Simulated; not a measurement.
Input for the program (plane-wave DFT, PAW):

```yaml
crystal:
  lattice:
    - [3.6674727, 0.0, 0.0]
    - [0.0, 3.6674727, 0.0]
    - [0.0, 0.0, 3.6674727]
  atoms:
    - { symbol: Cu, position: [0.0, 0.5, 0.5] }
    - { symbol: Cu, position: [0.5, 0.0, 0.5] }
    - { symbol: Cu, position: [0.5, 0.5, 0.0] }
    - { symbol: Pd, position: [0.0, 0.0, 0.0] }
basis:
  ecutwfc: 420
kpoints:
  mp_grid: { grid: [12, 12, 12] }
hamiltonian:
  xc: pbe
scf:
  occupations: { method: gaussian, width: 0.1 }
output:
  forces: true
  stress: true
  eigenvalues: true
```

It can be run as
```bash
dft run input.yaml --threads 1 --pin off --backend cpu --events-out ev --progress --plain --runs-dir out  # memory cap (--max-ram) not shown
```

Method: DFT PBE, scalar-relativistic, plane waves, PAW.

Abridged output:

```
Pseudopotentials: kind: paw
Pseudopotential: Cu, paw, valence charge 19, recommended cutoff 420 eV (normal)
Pseudopotential: Pd, paw, valence charge 18, recommended cutoff 420 eV (normal)
Functional definition: PBE
Crystal: 4 atoms, lattice volume = 49.329 Å³
Basis set: ecut = 420 eV, 949 PW (Γ), exchange–correlation on 50×50×50 points (8 copies of the dense FFT grid, shifted against one another)
Bands: 45, of which v1, the nominal top of the filled ones, is band 38 counted from 1 (37 counted from 0)
Symmetry: 48 space group operations
Space group: Pm-3m (ITA 221), of the structure as read, at distance tolerance 3.7e-5 Å
k-points: 84 of 1728
Initial density: superposition of atomic densities (neutral atoms: chi_scale 0, normalization atom), corrected by the library's trained network
Initial wavefunctions: pseudopotential atomic-orbital guess
Functional: x = pbe(κ = 0.804, μ = 0.21951497), c = pbe(β = 0.06672455)
SCF iter   1: F=—  HF=-26848.728070 eV  |F-HF|=—  |Δ(HF+E_count)|=         —  Δρ=3.30e-3  dr2=5.83e-3  ethr=1.77e-3  ⟨swp⟩=5.8  Hψ=14059  notcnv=0  defer=39
SCF iter   2: F=—  HF=-26848.726798 eV  |F-HF|=—  |Δ(HF+E_count)|=   1.27e-3  Δρ=1.55e-3  dr2=1.43e-3  ethr=7.78e-6  ⟨swp⟩=2.0  Hψ=4897  notcnv=0  defer=41
SCF iter   3: F=—  HF=-26848.726641 eV  |F-HF|=—  |Δ(HF+E_count)|=   1.57e-4  Δρ=3.87e-4  dr2=7.69e-5  ethr=1.91e-6  ⟨swp⟩=1.3  Hψ=3757  notcnv=0  defer=41
SCF iter   4: F=—  HF=-26848.726631 eV  |F-HF|=—  |Δ(HF+E_count)|=   9.90e-6  Δρ=2.18e-4  dr2=2.36e-5  ethr=1.03e-7  ⟨swp⟩=2.0  Hψ=5337  notcnv=0  defer=41
SCF iter   5: F=—  HF=-26848.726626 eV  |F-HF|=—  |Δ(HF+E_count)|=   4.56e-6  Δρ=5.10e-5  dr2=1.13e-6  ethr=3.15e-8  ⟨swp⟩=2.2  Hψ=5207  notcnv=0  defer=41
SCF iter   6: F=—  HF=-26848.726626 eV  |F-HF|=—  |Δ(HF+E_count)|=   1.65e-7  Δρ=1.59e-5  dr2=1.61e-7  ethr=1.50e-9  ⟨swp⟩=2.5  Hψ=6597  notcnv=0  defer=41
SCF iter   7: F=-26848.726626 eV  HF=-26848.726626 eV  |F-HF|=5.26e-9  |Δ(HF+E_count)|=   1.23e-8  Δρ=4.03e-6  dr2=1.10e-8  ethr=1.33e-10  ⟨swp⟩=7.4  Hψ=14205  notcnv=0
SCF 1 converged in 7 iterations: F = -26848.726626 eV  dr2 = 1.10e-8
SCF converged after 7 iterations
Free energy (F): -26848.726626 eV
Harris-Foulkes:  -26848.726626 eV  (|F-HF|=5.26e-9)
Internal energy: -26848.720110 eV  (E = F + TS)
E sigma→0 (E₀):  -26848.723368 eV
Entropy (-TS):   -0.006516 eV (-1.629 meV/atom)
Fermi energy:    17.912960 eV
--- Per-component energies (eV) ---
  E_band       = -1167.914340
  E_kinetic    = 1416.307060
  E_local      = -13903.956492  (includes V_loc(G=0)·N_el)
  E_nonlocal   = 1389.726061
  E_hartree    = 6089.874702
  E_xc         = -438.281961
  E_vxc        = -559.630900  (∫ρ·V_xc dr)
  E_paw        = -8741.693398  (= ΣΔE_a)
  E_vpaw       = -1690.107755  (= ΣTr[D̂ρ^β])
  E_aug_tail   = 0.001054  (compensation charges beyond the density's cutoff)
  E_ewald      = -12660.697136
  E_smearing   = -0.006516  (= −TS)
--- Forces (eV/Å), atoms counted from 1 ---
  atom   1  Cu     0.00000000     0.00000000     0.00000000
  atom   2  Cu     0.00000000     0.00000000     0.00000000
  atom   3  Cu     0.00000000     0.00000000     0.00000000
  atom   4  Pd     0.00000000     0.00000000     0.00000000
--- Stress (GPa, compression-positive) ---
        7.020577       0.000000       0.000000
        0.000000       7.020577       0.000000
        0.000000       0.000000       7.020577
  P = ⅓ Tr σ = 7.0206 GPa (70.206 kbar)
--- Band table (eV; the first three rows and the last of 84) ---
  k-point 0: bands = ["-94.2814", "-94.2702", "-94.2702", "-66.3267", "-51.6949", "-51.6949", "-51.6949", "-51.6335", "-51.6335", "-51.6335", "-51.6242", "-51.6242", "-51.6242", "-32.0656", "-32.0656", "-32.0656", "9.1502", "12.6676", "12.6676", "13.4283", "13.4283", "13.4283", "13.5499", "15.2019", "15.2019", "15.2019", "16.1176", "16.1176", "16.6121", "16.7401", "16.7401", "16.7401", "17.0839", "17.0839", "17.5216", "17.5216", "17.5216", "19.9875", "19.9875", "19.9875", "26.3263", "26.3855", "26.3855", "30.1084", "30.1084"]
  k-point 1: bands = ["-94.2812", "-94.2704", "-94.2702", "-66.3267", "-51.6944", "-51.6944", "-51.6940", "-51.6336", "-51.6336", "-51.6335", "-51.6251", "-51.6245", "-51.6245", "-32.0662", "-32.0656", "-32.0656", "9.2360", "12.7038", "12.7089", "13.4535", "13.4578", "13.4578", "13.5752", "15.1729", "15.2243", "15.2243", "16.0929", "16.1262", "16.5892", "16.6470", "16.6470", "16.7402", "17.0376", "17.0569", "17.3588", "17.3588", "17.5199", "19.5435", "20.2708", "20.2708", "26.3575", "26.3691", "26.9595", "29.9234", "30.0348"]
  k-point 2: bands = ["-94.2807", "-94.2709", "-94.2702", "-66.3266", "-51.6930", "-51.6930", "-51.6915", "-51.6341", "-51.6341", "-51.6336", "-51.6277", "-51.6254", "-51.6254", "-32.0678", "-32.0657", "-32.0657", "9.4906", "12.7932", "12.8267", "13.5268", "13.5461", "13.5461", "13.6506", "15.0887", "15.2911", "15.2911", "16.0215", "16.1506", "16.3594", "16.3594", "16.5179", "16.7403", "16.8965", "16.9852", "17.0532", "17.0532", "17.5152", "18.5631", "20.9532", "20.9532", "26.3214", "26.3909", "28.4013", "29.4853", "29.5796"]
  k-point 83: bands = ["-94.2739", "-94.2739", "-94.2739", "-66.3260", "-51.7288", "-51.6642", "-51.6642", "-51.6642", "-51.6516", "-51.6516", "-51.6121", "-51.6121", "-51.6121", "-32.0716", "-32.0716", "-32.0716", "12.5346", "12.5346", "12.5346", "13.5827", "14.9725", "14.9725", "15.1488", "15.1488", "15.1488", "15.2421", "15.2421", "15.2421", "16.6136", "16.6136", "16.6136", "17.0324", "17.0340", "17.0340", "17.0340", "17.1724", "17.1724", "17.7320", "17.7320", "17.7320", "22.9162", "22.9162", "22.9162", "23.6322", "37.5482"]
```

The calculation finished and met its thresholds.

The PBE single point behind this (4 atoms in its input) needed 7.9 s of wall time on one thread (processor not recorded). The program was a development build.
